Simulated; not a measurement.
Runs of the program on PbS. It takes space group Cmcm (No. 63, orthorhombic). Conventional cell: a = 4.160 Å, b = 11.983 Å, c = 4.279 Å, α = 90.00°, β = 90.00°, γ = 90.00°. Around Pb (site symmetry m2m) lie 5 S at 2.69 to 2.99 Å. Around S (site symmetry m2m) lie 5 Pb at 2.69 to 2.99 Å. Measurements of this composition are mostly on another form, of space group No. 225.

```tsv
task	level	potentials or basis	spin	cell	cutoff (eV)	points for each segment of the path	gap on the mesh (eV)	pressure (GPa)	V0 of scaled cells (Å³/atom)	relaxed volume (Å³/atom)	B0 (GPa)
relaxation of cell and atoms	SVWN5	built-in PAW	off	relaxed	420	-	0.96	0.0	-	24.25	-
equation of state	PBEsol	PseudoDojo PBEsol stringent	off	as given	1197	-	-	-	25.73	-	(a)
equation of state	PBE	JTH PAW	off	as given	1800	-	-	-	27.24	-	51
relaxation of cell and atoms	BLYP	built-in PAW	off	relaxed	420	-	(b)	0.0	-	46.67	-
band structure	PBE	built-in PAW	SOC, no magnetisation	as given	420	14	1.04	0.9	-	-	-
```

Alike in all rows: k mesh 7 × 7 × 6; smearing fermi-dirac 0.05 eV.

Question: Estimate the missing entries.

Answer: (a) 58; (b) 1.73.

Caveats: odd divisions of the mesh miss points on the zone boundary, where band edges often lie, so the gap on the mesh can be too wide (some runs); the plane-wave basis is chosen anew once the cell has moved, so the energies of steps on either side of that aren't comparable (some runs); spin-orbit coupling is left out, which as a rule narrows the gap of such compounds by several tenths of an eV (some runs); the PAW data sets come from PBE, with cores solved anew for the run's functional, which leaves a small shift of forces and pressure (some runs); the cell was scaled at fixed shape and fractional positions, which overstates the stiffness of a crystal with free parameters, most of all of layers and chains (some runs); the volume moved by over 15 % (some runs); the k mesh misses the band edges, so the gap on the mesh is wider than the one along the path (some runs).

A k mesh can miss the band edges, and rows without SOC leave out spin-orbit coupling on Pb.

Wall time of the runs with 4 atoms in the input: SVWN5 cell relaxation, 29 s; BLYP cell relaxation, 2.5 min; PBE band structure with spin-orbit coupling, 2.6 min; PBEsol equation of state, 3.4 min; PBE equation of state, 5 min. They ran on 2 threads of Arm Neoverse V1. This isn't a like-for-like benchmark. The hosts were shared, so the times are rough. The program was a development build.
